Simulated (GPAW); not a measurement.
Runs of GPAW 26.7.0 on MgF2. Symmetry: Amm2, No. 38, orthorhombic system. Conventional cell: a = 3.245 Å, b = 2.831 Å, c = 6.991 Å, α = 90.00°, β = 90.00°, γ = 90.00°. Mg (site symmetry mm2) is surrounded by 7 F at 2.01 to 2.18 Å. Around F (site symmetry mm2) lie 3 Mg at 2.01 to 2.05 Å. F (site symmetry mm2) has 4 Mg at 2.18 Å and 2 F at 2.45 Å as nearest neighbours. The cell comes from a database or a generator and needn't be the stable form of this composition.

```csv
level,potentials or basis,cell,smearing,gap on the mesh (eV),pressure (GPa),largest force (eV/Å)
PBEsol,"PAW data sets generated in the run's folder for this functional, pw",as given,gaussian 0.02 eV,5.45,-5.0,0.03
LDA,"the program's PAW data sets (release 1.2.1) made for this functional, pw",as given,gaussian 0.1 eV,(b),-10.5,0.06
RPBE,"the program's PAW data sets (release 1.2.1) made for this functional, pw",as given,gaussian 0.02 eV,5.89,(a),0.08
PBEsol,"PAW data sets generated in the run's folder for this functional, pw",as given,fermi-dirac 0.02 eV,5.45,-5.0,0.03
PBEsol,"PAW data sets generated in the run's folder for this functional, pw",the cell as VASP's run set it,gaussian 0.02 eV,5.45,-5.0,0.03
```

Alike in all rows: task single point; no spin polarisation; k mesh 8 × 10 × 10; cutoff (eV) 800.

**Question.** Estimate the missing entries.

**Answer.** (a) 2.8; (b) 5.30.

A k mesh can miss the band edges.

Runs at the PBE level aren't shown here.

Wall-clock times with 3 atoms in the input: LDA single point, 1.9 min; RPBE single point, 2 min; PBEsol single point (3 runs), 2 to 2.9 min each. They ran on one thread of Arm Neoverse N1 or Arm Neoverse V1. The times give a sense of scale, and aren't a controlled comparison. The hosts were shared, so the times are rough.
